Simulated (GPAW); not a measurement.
The system is TaS2.

```xyz
6
Lattice="3.3385 0.0000 0.0000 -1.6693 2.8912 0.0000 0.0000 0.0000 12.5511" Properties=species:S:1:pos:R:3 pbc="T T T"
Ta    0.0000    0.0000    9.4133
Ta    0.0000    0.0000    3.1378
S     0.0000    1.9275    4.6874
S     1.6693    0.9637   10.9630
S     1.6693    0.9637    7.8637
S     0.0000    1.9275    1.5881
```

The cell is a database's computed one.

| Quantity | Value |
| --- | --- |
| Program | GPAW 26.7.0 |
| Task | relaxation of cell and atoms |
| Functional | BLYP |
| Dispersion | D4 |
| Potentials or basis | PAW data sets generated in the run's folder for this functional |
| Cutoff | 600 eV |
| Basis | pw |
| k mesh | 6 × 6 × 2 |
| Occupations | fermi-dirac, width 0.05 eV |
| Spin | no spin polarisation |

At the start: pressure 1.7 GPa; volume 20.19 Å³/atom.

**Question.** How do energy, volume and symmetry change on relaxing?

**Answer.** Over 11 steps the energy falls by 15.5 meV/atom and the volume is 19.19 Å³/atom (-5.0 %); space group P6_3/mmc (No. 194, to 0.05 Å).

The path:
```tsv
step	energy change (eV)	largest force (eV/Å)	pressure (GPa)	volume (Å³)
1	0.0000	0.5258	1.65	121.15
2	-0.0157	0.3648	0.86	121.33
3	-0.0316	0.0363	-0.76	121.63
4	-0.0332	0.0114	-0.88	121.58
5	-0.0517	0.1987	-1.87	120.39
6	-0.0693	0.2941	-2.20	118.61
7	-0.0857	0.2529	-1.63	116.14
8	-0.0916	0.0963	-0.75	115.49
9	-0.0923	0.0121	-0.21	115.42
10	-0.0924	0.0130	-0.19	115.41
11	-0.0931	0.0046	0.01	115.12
```

Final structure:
```yaml
crystal:
  lattice:
    - [3.34657, 0.00000, 0.00000]
    - [-1.67329, 2.89821, 0.00000]
    - [0.00000, 0.00000, 11.86962]
  atoms:
    - { symbol: Ta, position: [0.00000, 0.00000, 0.74999] }
    - { symbol: Ta, position: [0.00000, 0.00000, 0.25001] }
    - { symbol: S, position: [0.33333, 0.66667, 0.38210] }
    - { symbol: S, position: [0.66667, 0.33333, 0.88209] }
    - { symbol: S, position: [0.66667, 0.33333, 0.61790] }
    - { symbol: S, position: [0.33333, 0.66667, 0.11791] }
```

Caveat: the k mesh is coarse (spacing up to 0.36 Å⁻¹), so the values aren't converged; the real-space grid changes only in steps as the cell moves.

Timing: the BLYP+D4 cell relaxation behind this (6 atoms in its input) took 12 min (wall time) on one thread of Arm Neoverse V1. The host was shared with other jobs, which can slow a run.
